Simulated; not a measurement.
# Ag3SI: energy over the lattice constants a and c, part 3 of 3

Aim: map the energy of Ag₃SI (R3, No. 146; 5 atoms in the cell) over two coordinates, and find its wells, ridges and stiffness.

DFT PBEsol, scalar-relativistic, plane waves, PAW.

## (4) The zero of the map

input.yaml reads:

```yaml
crystal:
  lattice:
    - [3.4030476106, 1.964750454, 2.7606192358]
    - [-3.4030476106, 1.964750454, 2.7606192358]
    - [0.0, -3.9295009081, 2.7606192358]
  atoms:
    - { symbol: Ag, position: [0.5384896413, 0.8742060627, 0.0195575861] }
    - { symbol: Ag, position: [0.0195575861, 0.5384896413, 0.8742060627] }
    - { symbol: Ag, position: [0.8742060627, 0.0195575861, 0.5384896413] }
    - { symbol: S, position: [0.0456492401, 0.0456492401, 0.0456492401] }
    - { symbol: I, position: [0.4909974698, 0.4909974698, 0.4909974698] }
basis:
  ecutwfc: 420
kpoints:
  mp_grid: { grid: [9, 9, 9] }
hamiltonian:
  xc: pbesol
scf:
  occupations: { method: gaussian, width: 0.05 }
output:
  forces: true
  stress: true
  eigenvalues: true
```

On the command line:

```console
$ dft run input.yaml --threads 1 --pin off --max-ram 2048MiB --backend cpu --events-out ev --progress --plain --runs-dir out
```

The program printed, shortened:

```text
Warning: RAYON_NUM_THREADS=1 ignored (pool sized by the plan → 1); use --threads N
[...]
Pseudopotentials: kind: paw
Pseudopotential: Ag, paw, valence charge 19, recommended cutoff 420 eV (normal), Ag.paw
Pseudopotential: S, paw, valence charge 6, recommended cutoff 420 eV (normal), S.paw
Pseudopotential: I, paw, valence charge 17, recommended cutoff 420 eV (normal), I.paw
Functional definition: PBEsol
[...]
Crystal: 5 atoms, lattice volume = 110.747 Å³
[...]
  atom   2  Ag    -0.00232065     0.00158191     0.00065598
  atom   3  Ag    -0.00020964    -0.00280070     0.00065598
  atom   4  S      0.00000000     0.00000000    -0.00363997
  atom   5  I     -0.00000000    -0.00000000     0.00174689
[...]
--- Stress (GPa, compression-positive) ---
        0.004814       0.000000      -0.000000
       -0.000000       0.004814       0.000000
       -0.000000       0.000000      -0.010620
  P = ⅓ Tr σ = -0.0003 GPa (-0.003 kbar)
--- Band table (eV; the first three rows and the last of 125) ---
[...]
```

Wall time 17 s (1 thread of AMD EPYC 9R45 (Zen 5), shared host); peak memory 0.74 GiB.

## (5) Setting up the map

The energy is mapped over the lattice constants a and c of the conventional cell.

- lattice constant a (and b): 7 values from 6.330 to 7.282 Å
- lattice constant c: 7 values from 7.619 to 8.944 Å

Nothing else is relaxed (fractional coordinates fixed). Energies count from the relaxed crystal. Points are written as (first, second).

Of the runs on the grid, 8 are shown in the steps below; the others differ only in the two coordinates.

## (6) Grid point (6.965 Å, 8.503 Å)

Edit input.yaml of step 4 so:

```diff
@@ -2,5 +2,5 @@
   lattice:
-    - [3.4030476106, 1.964750454, 2.7606192358]
-    - [-3.4030476106, 1.964750454, 2.7606192358]
-    - [0.0, -3.9295009081, 2.7606192358]
+    - [3.48245, 2.0105934449, 2.8342333333]
+    - [-3.48245, 2.0105934449, 2.8342333333]
+    - [0.0, -4.0211868899, 2.8342333333]
   atoms:
```

On the command line:

```console
$ dft run input.yaml --threads 1 --pin off --max-ram 2048MiB --backend cpu --events-out ev --progress --plain --runs-dir out
```

The program printed, shortened:

```text
Warning: RAYON_NUM_THREADS=1 ignored (pool sized by the plan → 1); use --threads N
[...]
[... 5 set-up lines as earlier in the session ...]
[...]
Crystal: 5 atoms, lattice volume = 119.068 Å³
[...]
  atom   2  Ag    -0.03361188     0.02183640     0.04107045
  atom   3  Ag    -0.00210493    -0.04002695     0.04107045
  atom   4  S      0.00000000     0.00000000    -0.28695088
  atom   5  I     -0.00000000    -0.00000000     0.16382171
[...]
--- Stress (GPa, compression-positive) ---
       -3.963870       0.000000      -0.000000
       -0.000000      -3.963870      -0.000000
       -0.000000      -0.000000      -3.884800
  P = ⅓ Tr σ = -3.9375 GPa (-39.375 kbar)
--- Band table (eV; the first three rows and the last of 125) ---
[...]
```

Run time: 18 s. Hardware: 1 thread of AMD EPYC 9R45 (Zen 5), shared host; peak memory 0.77 GiB.

On the map this point reads 22 meV/atom.

## (7) The run at (6.647 Å, 7.619 Å)

Edit input.yaml of step 6 so:

```diff
@@ -2,5 +2,5 @@
   lattice:
-    - [3.48245, 2.0105934449, 2.8342333333]
-    - [-3.48245, 2.0105934449, 2.8342333333]
-    - [0.0, -4.0211868899, 2.8342333333]
+    - [3.32365, 1.9189102222, 2.5397666667]
+    - [-3.32365, 1.9189102222, 2.5397666667]
+    - [0.0, -3.8378204444, 2.5397666666]
   atoms:
```

On the command line:

```console
$ dft run input.yaml --threads 1 --pin off --max-ram 2048MiB --backend cpu --events-out ev --progress --plain --runs-dir out
```

The program printed, shortened:

```text
[...]
SCF converged after 7 iterations
Free energy (F): -30883.776422 eV
[...]
E sigma→0 (E₀):  -30883.776422 eV
Fermi energy:    13.926074 eV
[...]
--- Forces (eV/Å), atoms counted from 1 ---
  atom   1  Ag    -0.23745102    -0.13970858    -0.17586071
  atom   2  Ag     0.23971669    -0.13578433    -0.17586071
  atom   3  Ag    -0.00226567     0.27549290    -0.17586071
  atom   4  S      0.00000000    -0.00000000     1.07995793
  atom   5  I     -0.00000000     0.00000000    -0.55230602
[...]
--- Stress (GPa, compression-positive) ---
       10.822908       0.000000      -0.000000
       -0.000000      10.822908      -0.000000
       -0.000000      -0.000000      15.415999
  P = ⅓ Tr σ = 12.3539 GPa (123.539 kbar)
--- Band table (eV; the first three rows and the last of 125) ---
[...]
```

It took 14 s on 1 thread of AMD EPYC 9R45 (Zen 5), shared host; peak memory 0.7 GiB.

On the map this point reads 100 meV/atom.

## (8) Changed: ecutrho_ratio 8

Edit input.yaml of step 7 so:

```diff
@@ -13,2 +13,3 @@
   ecutwfc: 420
+  ecutrho_ratio: 8
 kpoints:
@@ -21,3 +22,3 @@
   forces: true
+  eigenvalues: true
   stress: true
-  eigenvalues: true
```

On the command line:

```console
$ dft run input.yaml --threads 1 --pin off --max-ram 2048MiB --backend cpu --events-out ev --progress --plain --runs-dir out
```

The program printed, shortened:

```text
Warning: RAYON_NUM_THREADS=1 ignored (pool sized by the plan → 1); use --threads N
[...]
[... 5 set-up lines as earlier in the session ...]
[...]
Crystal: 5 atoms, lattice volume = 97.189 Å³
[...]
  atom   2  Ag     0.23971711    -0.13578419    -0.17586085
  atom   3  Ag    -0.00226599     0.27549320    -0.17586085
  atom   4  S      0.00000000    -0.00000000     1.07995798
  atom   5  I     -0.00000000     0.00000000    -0.55230550
[...]
--- Stress (GPa, compression-positive) ---
       10.822897       0.000000      -0.000000
       -0.000000      10.822897      -0.000000
       -0.000000      -0.000000      15.416002
  P = ⅓ Tr σ = 12.3539 GPa (123.539 kbar)
--- Band table (eV; the first three rows and the last of 125) ---
[...]
```

It took 14 s on 1 thread of AMD EPYC 9R45 (Zen 5), shared host; peak memory 0.74 GiB.

| run | ending | energy change | pressure (GPa) | gap (eV) | force (eV/Å) | cycles | time |
| --- | --- | --- | --- | --- | --- | --- | --- |
| step 7 | converged | 0 | 12.4 | 0.66 | 1.08 | 7 | 14 s |
| variant | converged | 0.0 meV/atom | 12.4 | 0.66 | 1.08 | 7 | 14 s |

Changing the numerical grids hardly moves the energy: 0.0 meV/atom.

## (9) Point (6.647 Å, 8.724 Å)

Edit input.yaml of step 7 so:

```diff
@@ -2,5 +2,5 @@
   lattice:
-    - [3.32365, 1.9189102222, 2.5397666667]
-    - [-3.32365, 1.9189102222, 2.5397666667]
-    - [0.0, -3.8378204444, 2.5397666666]
+    - [3.32365, 1.9189102222, 2.9078666667]
+    - [-3.32365, 1.9189102222, 2.9078666667]
+    - [0.0, -3.8378204444, 2.9078666666]
   atoms:
```

On the command line:

```console
$ dft run input.yaml --threads 1 --pin off --max-ram 2048MiB --backend cpu --events-out ev --progress --plain --runs-dir out
```

The program printed, shortened:

```text
Warning: RAYON_NUM_THREADS=1 ignored (pool sized by the plan → 1); use --threads N
[...]
[... 5 set-up lines as earlier in the session ...]
[...]
Crystal: 5 atoms, lattice volume = 111.275 Å³
[...]
  atom   2  Ag    -0.10492938     0.00713509     0.07881343
  atom   3  Ag     0.04628552    -0.09443905     0.07881343
  atom   4  S      0.00000000     0.00000000    -0.35380790
  atom   5  I      0.00000000    -0.00000000     0.11741974
[...]
--- Stress (GPa, compression-positive) ---
        1.439807       0.000000       0.000000
       -0.000000       1.439807       0.000000
        0.000000       0.000000      -2.133982
  P = ⅓ Tr σ = 0.2485 GPa (2.485 kbar)
--- Band table (eV; the first three rows and the last of 125) ---
[...]
```

It took 17 s on 1 thread of AMD EPYC 9R45 (Zen 5), shared host; peak memory 0.74 GiB.

That is 12 meV/atom from the zero.

## (10) The run at (6.647 Å, 8.282 Å)

Edit input.yaml of step 9 so:

```diff
@@ -2,5 +2,5 @@
   lattice:
-    - [3.32365, 1.9189102222, 2.9078666667]
-    - [-3.32365, 1.9189102222, 2.9078666667]
-    - [0.0, -3.8378204444, 2.9078666666]
+    - [3.32365, 1.9189102222, 2.7606192358]
+    - [-3.32365, 1.9189102222, 2.7606192358]
+    - [0.0, -3.8378204444, 2.7606192358]
   atoms:
@@ -23 +23,5 @@
   eigenvalues: true
+  write_density: true
+  write_potential: true
+  elf: true
+  volumetric_format: npy
```

On the command line:

```console
$ dft run input.yaml --threads 1 --pin off --max-ram 2048MiB --backend cpu --events-out ev --progress --plain --runs-dir out
```

The program printed, shortened:

```text
[...]
SCF converged after 7 iterations
Free energy (F): -30884.212066 eV
[...]
E sigma→0 (E₀):  -30884.212066 eV
Fermi energy:    12.063403 eV
[...]
--- Forces (eV/Å), atoms counted from 1 ---
  atom   1  Ag    -0.00002620     0.01990357    -0.00066545
  atom   2  Ag    -0.01722389    -0.00997448    -0.00066545
  atom   3  Ag     0.01725010    -0.00992909    -0.00066545
  atom   4  S      0.00000000     0.00000000     0.08609055
  atom   5  I     -0.00000000     0.00000000    -0.08403340
[...]
--- Stress (GPa, compression-positive) ---
        4.181609       0.000000      -0.000000
       -0.000000       4.181609       0.000000
       -0.000000       0.000000       2.567742
  P = ⅓ Tr σ = 3.6437 GPa (36.437 kbar)
--- Band table (eV; the first three rows and the last of 125) ---
[...]
```

Wall time 24 s (1 thread of AMD EPYC 9R45 (Zen 5), shared host); peak memory 0.71 GiB.

The maps below are laid out on this run's own conventional cell (a, b, c = 6.647, 6.647, 8.282 Å).

Density in a lattice plane of the grid's cell (edges 6.65 and 6.65 Å, at 0.144 of the third edge), which holds Ag and I.

Ten even steps from ' ' (0.05 e/Å³) to '@' (18.89 e/Å³):
```
                                                
                                                
                                                
                                                
                ::--::                          
            ..==####--            ..----::      
            --##%%**..          ::**%%**--      
            --++==..          ::**@@@@++..      
            ....              ::**##++::        
                              ..::::..          
                                                
                                            ....
..                                      ..--++--
..                                    ::++@@%%==
                    ......          ..==%%@@**::
                ..--++==::          ..==++++::  
              ..==%%@@**::            ......    
              ::**@@%%==..                      
              ::++++--..                        
              ......                            
```
Columns run along the first of these edges and rows up along the second, over one cell in 24 and 20 even steps from the bottom left corner. Atoms in the plane (fractional): Ag at (0.39, 0.12), Ag at (0.88, 0.27), Ag at (0.73, 0.61), I at (0.33, 0.67).

ELF in the same plane.

Values, 12 rows by 12 columns:
```
0.80 0.55 0.15 0.16 0.16 0.32 0.48 0.26 0.06 0.13 0.55 0.80
0.39 0.13 0.10 0.41 0.63 0.64 0.67 0.51 0.10 0.14 0.24 0.39
0.11 0.06 0.50 0.64 0.42 0.43 0.64 0.40 0.17 0.32 0.32 0.18
0.08 0.27 0.66 0.42 0.34 0.42 0.65 0.17 0.47 0.70 0.55 0.25
0.10 0.48 0.65 0.43 0.42 0.64 0.31 0.32 0.69 0.77 0.45 0.18
0.15 0.31 0.65 0.64 0.67 0.48 0.15 0.37 0.54 0.43 0.18 0.15
0.32 0.16 0.40 0.51 0.27 0.11 0.15 0.19 0.19 0.15 0.20 0.37
0.48 0.16 0.10 0.06 0.09 0.18 0.18 0.15 0.15 0.20 0.54 0.69
0.32 0.15 0.12 0.11 0.26 0.45 0.43 0.19 0.15 0.42 0.76 0.71
0.25 0.54 0.38 0.19 0.56 0.77 0.54 0.19 0.18 0.45 0.55 0.33
0.80 0.80 0.39 0.33 0.71 0.70 0.37 0.15 0.18 0.25 0.18 0.39
0.82 0.80 0.25 0.32 0.48 0.32 0.15 0.10 0.08 0.11 0.39 0.80
```
Columns run along the first of these edges and rows up along the second, over one cell in 12 and 12 even steps from the bottom left corner. Atoms in the plane (fractional): Ag at (0.39, 0.12), Ag at (0.88, 0.27), Ag at (0.73, 0.61), I at (0.33, 0.67).

Both are smooth fields of the valence electrons: close to the nuclei they are not physical.

Outside the cores ELF peaks at 0.87 in the shell around S, 0.7 Å from S; 0.72 beside I, off the lines to its neighbours, 1.2 Å from I; 0.66 on the I–Ag line, 1.2 Å from I.

On the map this point reads 13 meV/atom.

## (11) The run at (6.489 Å, 8.061 Å)

Edit input.yaml of step 10 so:

```diff
@@ -2,5 +2,5 @@
   lattice:
-    - [3.32365, 1.9189102222, 2.7606192358]
-    - [-3.32365, 1.9189102222, 2.7606192358]
-    - [0.0, -3.8378204444, 2.7606192358]
+    - [3.24425, 1.8730686108, 2.687]
+    - [-3.24425, 1.8730686108, 2.687]
+    - [0.0, -3.7461372217, 2.687]
   atoms:
@@ -23,5 +23 @@
   eigenvalues: true
-  write_density: true
-  write_potential: true
-  elf: true
-  volumetric_format: npy
```

On the command line:

```console
$ dft run input.yaml --threads 1 --pin off --max-ram 2048MiB --backend cpu --events-out ev --progress --plain --runs-dir out
```

The program printed, shortened:

```text
[...]
SCF converged after 7 iterations
Free energy (F): -30883.869291 eV
[...]
E sigma→0 (E₀):  -30883.869291 eV
Fermi energy:    13.668658 eV
[...]
--- Forces (eV/Å), atoms counted from 1 ---
  atom   1  Ag    -0.06743761    -0.00849682    -0.04966168
  atom   2  Ag     0.04107726    -0.05415427    -0.04966168
  atom   3  Ag     0.02636034     0.06265109    -0.04966168
  atom   4  S      0.00000000    -0.00000000     0.46955228
  atom   5  I      0.00000000     0.00000000    -0.32052393
[...]
--- Stress (GPa, compression-positive) ---
       12.128995       0.000000       0.000000
       -0.000000      12.128995       0.000000
        0.000000       0.000000       9.737935
  P = ⅓ Tr σ = 11.3320 GPa (113.320 kbar)
--- Band table (eV; the first three rows and the last of 125) ---
[...]
```

Wall time 13 s (1 thread of AMD EPYC 9R45 (Zen 5), shared host); peak memory 0.7 GiB.

That is 81 meV/atom from the zero.

## (12) The run at (6.489 Å, 7.619 Å)

Edit input.yaml of step 11 so:

```diff
@@ -2,5 +2,5 @@
   lattice:
-    - [3.24425, 1.8730686108, 2.687]
-    - [-3.24425, 1.8730686108, 2.687]
-    - [0.0, -3.7461372217, 2.687]
+    - [3.24425, 1.8730686108, 2.5397666667]
+    - [-3.24425, 1.8730686108, 2.5397666667]
+    - [0.0, -3.7461372217, 2.5397666666]
   atoms:
```

On the command line:

```console
$ dft run input.yaml --threads 1 --pin off --max-ram 2048MiB --backend cpu --events-out ev --progress --plain --runs-dir out
```

The program printed, shortened:

```text
Warning: RAYON_NUM_THREADS=1 ignored (pool sized by the plan → 1); use --threads N
[...]
[... 5 set-up lines as earlier in the session ...]
[...]
Crystal: 5 atoms, lattice volume = 92.600 Å³
[...]
  atom   2  Ag     0.24827447    -0.15572815    -0.19675507
  atom   3  Ag     0.01072730     0.29287608    -0.19675507
  atom   4  S     -0.00000000    -0.00000000     1.31508213
  atom   5  I     -0.00000000     0.00000000    -0.72477455
[...]
--- Stress (GPa, compression-positive) ---
       17.999027       0.000000      -0.000000
       -0.000000      17.999027      -0.000000
       -0.000000      -0.000000      20.947431
  P = ⅓ Tr σ = 18.9818 GPa (189.818 kbar)
--- Band table (eV; the first three rows and the last of 125) ---
[...]
```

Run time: 12 s. Hardware: 1 thread of AMD EPYC 9R45 (Zen 5), shared host; peak memory 0.65 GiB.

On the map this point reads 181 meV/atom.

## (13) Point (6.806 Å, 8.503 Å)

Edit input.yaml of step 12 so:

```diff
@@ -2,5 +2,5 @@
   lattice:
-    - [3.24425, 1.8730686108, 2.5397666667]
-    - [-3.24425, 1.8730686108, 2.5397666667]
-    - [0.0, -3.7461372217, 2.5397666666]
+    - [3.4030476106, 1.964750454, 2.8342333333]
+    - [-3.4030476106, 1.964750454, 2.8342333333]
+    - [0.0, -3.9295009081, 2.8342333333]
   atoms:
```

On the command line:

```console
$ dft run input.yaml --threads 1 --pin off --max-ram 2048MiB --backend cpu --events-out ev --progress --plain --runs-dir out
```

The program printed, shortened:

```text
[...]
SCF converged after 7 iterations
Free energy (F): -30884.253854 eV
[...]
E sigma→0 (E₀):  -30884.253854 eV
Fermi energy:    10.627594 eV
[...]
--- Forces (eV/Å), atoms counted from 1 ---
  atom   1  Ag     0.03868391     0.03529450     0.03717863
  atom   2  Ag    -0.04990789     0.01585400     0.03717863
  atom   3  Ag     0.01122398    -0.05114850     0.03717863
  atom   4  S      0.00000000     0.00000000    -0.20395932
  atom   5  I     -0.00000000    -0.00000000     0.09248262
[...]
--- Stress (GPa, compression-positive) ---
       -1.191679       0.000000      -0.000000
       -0.000000      -1.191679       0.000000
       -0.000000       0.000000      -2.194573
  P = ⅓ Tr σ = -1.5260 GPa (-15.260 kbar)
--- Band table (eV; the first three rows and the last of 125) ---
[...]
```

It took 18 s on 1 thread of AMD EPYC 9R45 (Zen 5), shared host; peak memory 0.75 GiB.

On the map this point reads 4.2 meV/atom.

## (14) Point (6.647 Å, 7.840 Å)

Edit input.yaml of step 13 so:

```diff
@@ -2,5 +2,5 @@
   lattice:
-    - [3.4030476106, 1.964750454, 2.8342333333]
-    - [-3.4030476106, 1.964750454, 2.8342333333]
-    - [0.0, -3.9295009081, 2.8342333333]
+    - [3.32365, 1.9189102222, 2.6134]
+    - [-3.32365, 1.9189102222, 2.6134]
+    - [0.0, -3.8378204444, 2.6134]
   atoms:
```

On the command line:

```console
$ dft run input.yaml --threads 1 --pin off --max-ram 2048MiB --backend cpu --events-out ev --progress --plain --runs-dir out
```

The program printed, shortened:

```text
[...]
SCF converged after 7 iterations
Free energy (F): -30883.999214 eV
[...]
E sigma→0 (E₀):  -30883.999214 eV
Fermi energy:    13.243586 eV
[...]
--- Forces (eV/Å), atoms counted from 1 ---
  atom   1  Ag    -0.13357713    -0.08103865    -0.11024275
  atom   2  Ag     0.13697009    -0.07516186    -0.11024275
  atom   3  Ag    -0.00339297     0.15620051    -0.11024275
  atom   4  S      0.00000000    -0.00000000     0.70261543
  atom   5  I     -0.00000000     0.00000000    -0.37182202
[...]
--- Stress (GPa, compression-positive) ---
        8.173721       0.000000      -0.000000
       -0.000000       8.173721       0.000000
       -0.000000       0.000000      10.120145
  P = ⅓ Tr σ = 8.8225 GPa (88.225 kbar)
--- Band table (eV; the first three rows and the last of 125) ---
[...]
```

Wall time 14 s (1 thread of AMD EPYC 9R45 (Zen 5), shared host); peak memory 0.7 GiB.

On the map this point reads 55 meV/atom.

## (15) Energy over the grid

49 points were computed. Energies in meV/atom, from the relaxed crystal:

| lattice constant c (Å) ↓, lattice constant a (and b) (Å) → | 6.330 | 6.489 | 6.647 | 6.806 | 6.965 | 7.124 | 7.282 |
| --- | --- | --- | --- | --- | --- | --- | --- |
| 8.944 | 94 | 40 | 23 | 32 | 62 | 107 | 163 |
| 8.724 | 99 | 37 | 12 | 16 | 40 | 80 | 131 |
| 8.503 | 113 | 42 | 8 | 4 | 22 | 56 | 103 |
| 8.282 | 138 | 55 | 13 | 0 | 10 | 38 | 79 |
| 8.061 | 176 | 81 | 27 | 5 | 7 | 27 | 61 |
| 7.840 | 231 | 122 | 55 | 21 | 13 | 25 | 51 |
| 7.619 | 307 | 181 | 100 | 53 | 33 | 34 | 51 |

On the same grid, band gap on the k-mesh (eV):

```csv
"lattice constant c (Å) ↓, lattice constant a (and b) (Å) →",6.330,6.489,6.647,6.806,6.965,7.124,7.282
8.944,0.32,0.32,0.33,0.34,0.35,0.34,0.34
8.724,0.43,0.43,0.43,0.42,0.40,0.38,0.36
8.503,0.56,0.55,0.51,0.48,0.44,0.40,0.35
8.282,0.70,0.64,0.59,0.53,0.47,0.40,0.33
8.061,0.81,0.73,0.66,0.57,0.46,0.37,0.29
7.840,0.92,0.82,0.69,0.55,0.43,0.33,0.25
7.619,1.02,0.84,0.66,0.51,0.38,0.28,0.20
```

## (16) Summary of results

The summary covers parts 1 to 3. Changes of volume or cell count from the first structure of part 1.

| quantity | value |
| --- | --- |
| relaxed cell (conventional) | a = 6.806 Å, b = 6.806 Å, c = 8.282 Å, α = 90.00°, β = 90.00°, γ = 120.00° |
| space group (0.01 Å) | R3 (No. 146) |
| volume | 22.15 Å³/atom |
| formation energy (elements from runs with the same settings, not shown) | -0.07 eV/atom |
| lowest point | (6.806 Å, 8.282 Å), 0 meV/atom |
| highest computed point | (6.330 Å, 7.619 Å), 307 meV/atom above the lowest |
| band gap on the k-mesh (eV) | 0.20 at (7.282 Å, 7.619 Å) to 1.02 at (6.330 Å, 7.619 Å); 0.53 at the lowest point |
| time for all points | 14 min on 1 thread, shared host |
| step 8, run with ecutrho_ratio 8 (against step 7) | 0.0 meV/atom |

In words: The relaxed volume is 4.0 % smaller than at the start. That is more than thermal expansion of the reported cell explains. The lowest computed point is at (6.806 Å, 8.282 Å), which is the relaxed crystal itself. The grid shows no other well, apart from its symmetry copies. The highest computed point, (6.330 Å, 7.619 Å), lies 307 meV/atom above the lowest. Round the minimum the valley is somewhat tilted: raising lattice constant a (and b) shifts the best value of lattice constant c downwards (coupling k₁₂/√(k₁₁k₂₂) about 0.6). A rigid map gives upper bounds: relaxing the other coordinates can only lower a point. Spin-orbit coupling is left out, which matters for the bands of I.

These are semilocal Kohn-Sham gaps, which aren't the measured quantity. Such gaps usually fall short of the measured ones; spin-orbit coupling, left out here, narrows gaps with I, so the two errors partly cancel.
